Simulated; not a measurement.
**NiSbS: distorted cells**

Theory: DFT PBEsol, scalar-relativistic, plane waves, PAW.

Plane waves to 420 eV, a k mesh through Γ of 6×6×6 on the computed 12-atom cell and Gaussian smearing (0.10 eV); no spin polarisation.

Reference cell:

```yaml
crystal:
  lattice:
    - [5.91000, 0.00000, 0.00000]
    - [0.00000, 5.91000, 0.00000]
    - [0.00000, 0.00000, 5.91000]
  atoms:
    - { symbol: Ni, position: [0.97600, 0.97600, 0.97600] }
    - { symbol: Ni, position: [0.52400, 0.02400, 0.47600] }
    - { symbol: Ni, position: [0.47600, 0.52400, 0.02400] }
    - { symbol: Ni, position: [0.02400, 0.47600, 0.52400] }
    - { symbol: Sb, position: [0.62500, 0.62500, 0.62500] }
    - { symbol: Sb, position: [0.87500, 0.37500, 0.12500] }
    - { symbol: Sb, position: [0.12500, 0.87500, 0.37500] }
    - { symbol: Sb, position: [0.37500, 0.12500, 0.87500] }
    - { symbol: S, position: [0.39000, 0.39000, 0.39000] }
    - { symbol: S, position: [0.11000, 0.61000, 0.89000] }
    - { symbol: S, position: [0.89000, 0.11000, 0.61000] }
    - { symbol: S, position: [0.61000, 0.89000, 0.11000] }
```

Each variant moves atoms of this cell by the vectors given, if any (Å), and then applies a symmetric strain (tensor components, Cartesian axes). The reference cell isn't relaxed at this level. Energies are per atom at zero smearing, counted from the reference cell. Pressure is positive in compression.

1. strain (xx yy zz yz xz xy, %) -1.95 -2.19 -0.57 0.00 0.00 -0.14; moves: Ni1 (0.099, 0.076, -0.006); Ni2 (-0.099, -0.076, -0.006); Ni3 (-0.024, 0.029, 0.077); Ni4 (0.024, -0.029, 0.077); Sb5 (0.368, -0.056, 0.033); Sb6 (-0.368, 0.056, 0.033); Sb7 (-0.033, 0.021, -0.071); Sb8 (0.033, -0.021, -0.071); S9 (-0.045, -0.304, -0.037); S10 (0.045, 0.304, -0.037); S11 (0.304, -0.136, 0.004); S12 (-0.304, 0.136, 0.004)
2. strain (xx yy zz yz xz xy, %) -0.31 -0.22 0.12 -1.00 -0.69 -0.31; moves: Ni1 (0.177, -0.114, 0.012); Ni2 (-0.173, 0.090, -0.099); Ni3 (-0.033, 0.035, -0.101); Ni4 (0.067, -0.168, -0.109); Sb5 (-0.010, 0.064, 0.186); Sb6 (0.037, -0.057, 0.244); Sb7 (-0.098, 0.168, -0.226); Sb8 (0.211, -0.107, 0.165); S9 (-0.246, 0.016, -0.012); S10 (0.000, 0.074, -0.408); S11 (0.023, -0.021, 0.294); S12 (0.046, 0.019, 0.054)
3. strain (xx yy zz yz xz xy, %) -2.65 -2.65 -2.65 0.00 0.00 0.00; moves: Ni1 (0.235, 0.235, 0.235); Ni2 (-0.235, -0.235, 0.235); Ni3 (0.235, -0.235, -0.235); Ni4 (-0.235, 0.235, -0.235); Sb5 (0.033, 0.033, 0.033); Sb6 (-0.033, -0.033, 0.033); Sb7 (0.033, -0.033, -0.033); Sb8 (-0.033, 0.033, -0.033); S9 (-0.078, -0.078, -0.078); S10 (0.078, 0.078, -0.078); S11 (-0.078, 0.078, 0.078); S12 (0.078, -0.078, 0.078)

The reference cell has pressure -0.92 GPa, largest force 1.309 eV/Å and gap none (metal).

```csv
result,ΔE (meV/atom),P (GPa),largest force (eV/Å)
A,328.1,13.23,6.71
B,255.2,5.24,5.75
C,237.5,16.18,4.13
```

(1) Which variant gave which result?

Spin-orbit coupling is left out, which matters for the bands of heavy elements. Spin polarisation was left out, and a magnetic state may lie lower.

Results:

(1) A is 1, B is 2, C is 3. The pressure falls as the cell grows: from the smallest volume to the largest the variants are 3, 1, 2.

Cost: 4 runs of about 10 core-minutes in all, on Arm Neoverse V1 (shared hosts).